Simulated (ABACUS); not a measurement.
## PtSe2 (Sudovikovite): equation of state with PBE

PtSe2 (Sudovikovite):

```
CELL_PARAMETERS angstrom
3.72400 0.00000 0.00000
-1.86200 3.22508 0.00000
0.00000 0.00000 5.06200
ATOMIC_POSITIONS crystal
Pt 0.00000 0.00000 0.00000
Se 0.66667 0.33333 0.75000
Se 0.33333 0.66667 0.25000
```

| Item | Value |
| --- | --- |
| Program | ABACUS 3.10.1 |
| Task | equation of state |
| Functional | PBE |
| Potentials or basis | PseudoDojo NC SR 0.4.1 PBE standard |
| Cutoff | 1184 eV |
| Density cutoff | 4735 eV |
| Basis | plane waves |
| k mesh | 8 × 8 × 5 |
| Occupations | fermi-dirac, width 0.05 eV |
| Spin | no spin polarisation |
| Radial cutoff of the potentials (pseudo_rcut) | 10 bohr |
| SCF threshold on the density | 1e-08 |
| Max SCF steps | 100 |
| Eigensolver | dav |
| Mixing | broyden |
| Mixing share | 0.7 |
| Symmetry key | 1 |
| Bands | 30 |

```json
{"Equilibrium volume": "21.44 Å³/atom (rough: see the caveat)", "Bulk modulus at fixed shape and positions": "112 GPa (rough)"}
```

Energy against volume, from the lowest point:
| volume (Å³/atom) | energy (meV/atom) |
| --- | --- |
| 19.049 | 117.28 |
| 19.455 | 77.66 |
| 19.860 | 47.28 |
| 20.265 | 25.15 |
| 20.671 | 10.40 |
| 21.076 | 2.25 |
| 21.481 | 0.00 |

All runs of the series together: 3.1 min on 4 threads of Intel(R) Xeon(R) Platinum 8488C (Sapphire Rapids), on a shared host.

Caveat: the minimum lies near or beyond the end of the volumes run; the cell was scaled at fixed shape and fractional positions, which overstates the stiffness of a crystal with free parameters, most of all of layers and chains. Spin-orbit coupling is left out, which matters for the levels of Pt.
